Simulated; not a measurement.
Debugging an equation of state with a fit of GaSb, space group Immm (unnamed code's Python interface).

Script `eos.py`:
```python
import warnings

import dft as az
from ase.eos import EquationOfState
from ase.units import GPa
import numpy as np

XC = "r2SCAN"
ECUT = 550
KMESH = (8, 8, 8)

vectors0 = np.array([
    [-1.555901, 2.675003, 2.893313],
    [1.555901, -2.675003, 2.893313],
    [1.555901, 2.675003, -2.893313],
])
sites = [
    ("Ga", [0.0, 0.0, 0.0]),
    ("Sb", [0.5, 0.5, 0.0]),
]


def make_crystal(cell):
    crystal = az.Crystal(lattice=az.Lattice.of(cell))
    for symbol, position in sites:
        crystal = crystal.atom(symbol, position)
    return crystal

warnings.simplefilter("ignore", az.DeckWarning)

volumes, energies = [], []
for scale in np.linspace(0.88, 1.12, 7):
    cell = vectors0 * scale ** (1 / 3)
    setup = (
        make_crystal(cell).calculation()
        .functional(XC)
        .pseudopotentials("paw")
        .basis(ECUT)
        .occupations(az.OccupationsMethod.FIXED)
        .kpoints(*KMESH)
    )
    report = setup.run(threads=1).report
    volumes.append(abs(np.linalg.det(cell)) / len(sites))
    energies.append(report["free_energy_ev"] / len(sites))
    print(f"V = {volumes[-1]:8.4f} A^3/atom  F = {energies[-1]:.5f} eV/atom")

eos = EquationOfState(volumes, energies, eos="vinet")
v0, e0, bulk = eos.fit()
print(f"V0 = {v0:.4f} A^3/atom, E0 = {e0:.5f} eV/atom, B = {bulk / GPa:.1f} GPa")
eos.plot("eos.png")
```

```console
$ python eos.py
RunWarning: iter 1: σ=0 fill of 14 bands saw a band overlap (occupied 14.3046 eV > unoccupied 8.9519 eV) — on an unconverged iterate often a transient of an unconverged empty band; one that stands at the close is told there (band_overlap_at_count); if the run [...]
RunWarning: the bands overlap at the fill by count (14 filled at each k-point of a channel): the highest filled level, 14.315188 eV at k-index 66, stands 5.3205 eV over the lowest empty one, 8.994701 eV at k-index 82, so that a fill of the lowest levels lies [...]
V =  21.1941 A^3/atom  F = -5144.13786 eV/atom
V =  22.1574 A^3/atom  F = -5144.19230 eV/atom
V =  23.1208 A^3/atom  F = -5144.22533 eV/atom
V =  24.0842 A^3/atom  F = -5144.24131 eV/atom
V =  25.0475 A^3/atom  F = -5144.24394 eV/atom
V =  26.0109 A^3/atom  F = -5144.23637 eV/atom
V =  26.9743 A^3/atom  F = -5144.22005 eV/atom
V0 = 24.7816 A^3/atom, E0 = -5144.24446 eV/atom, B = 47.9 GPa
```
(Warnings from the package without file and line, shortened, repeats left out.)

The script ran to its end, but the result can't be trusted. Why?

The fault: fixed occupations, though the bands overlap at this level of theory. The change:

`eos.py`:
```python
import warnings

import dft as az
from ase.eos import EquationOfState
from ase.units import GPa
import numpy as np

XC = "r2SCAN"
ECUT = 550
SMEARING = "fermi_dirac"
WIDTH_EV = 0.1
KMESH = (8, 8, 8)

vectors0 = np.array([
    [-1.555901, 2.675003, 2.893313],
    [1.555901, -2.675003, 2.893313],
    [1.555901, 2.675003, -2.893313],
])
sites = [
    ("Ga", [0.0, 0.0, 0.0]),
    ("Sb", [0.5, 0.5, 0.0]),
]


def make_crystal(cell):
    crystal = az.Crystal(lattice=az.Lattice.of(cell))
    for symbol, position in sites:
        crystal = crystal.atom(symbol, position)
    return crystal

warnings.simplefilter("ignore", az.DeckWarning)

volumes, energies = [], []
for scale in np.linspace(0.88, 1.12, 7):
    cell = vectors0 * scale ** (1 / 3)
    setup = (
        make_crystal(cell).calculation()
        .functional(XC)
        .pseudopotentials("paw")
        .basis(ECUT)
        .occupations(SMEARING, width=WIDTH_EV)
        .kpoints(*KMESH)
    )
    report = setup.run(threads=1).report
    volumes.append(abs(np.linalg.det(cell)) / len(sites))
    energies.append(report["free_energy_ev"] / len(sites))
    print(f"V = {volumes[-1]:8.4f} A^3/atom  F = {energies[-1]:.5f} eV/atom")

eos = EquationOfState(volumes, energies, eos="vinet")
v0, e0, bulk = eos.fit()
print(f"V0 = {v0:.4f} A^3/atom, E0 = {e0:.5f} eV/atom, B = {bulk / GPa:.1f} GPa")
eos.plot("eos.png")
```

The mended script runs so:

```console
$ python eos.py
V =  21.1941 A^3/atom  F = -5144.57777 eV/atom
V =  22.1574 A^3/atom  F = -5144.60760 eV/atom
V =  23.1208 A^3/atom  F = -5144.61814 eV/atom
V =  24.0842 A^3/atom  F = -5144.61342 eV/atom
V =  25.0475 A^3/atom  F = -5144.59658 eV/atom
V =  26.0109 A^3/atom  F = -5144.57023 eV/atom
V =  26.9743 A^3/atom  F = -5144.53648 eV/atom
V0 = 23.2695 A^3/atom, E0 = -5144.61832 eV/atom, B = 59.0 GPa
```

What to keep in mind:
- Total energies depend on the potentials; only differences at equal settings carry meaning.
- Shape and fractional positions are held along the curve, so the bulk modulus is an upper value where they are free to relax, by a factor of two or more in layered or hydrogen-bonded cells.
- The structure comes from a database of computed cells and needn't be a stable or known phase.
- Hardware and time: 48 s on 1 thread of Intel(R) Xeon(R) Processor @ 2.30GHz, on a shared host, peak memory 0.75 GiB.
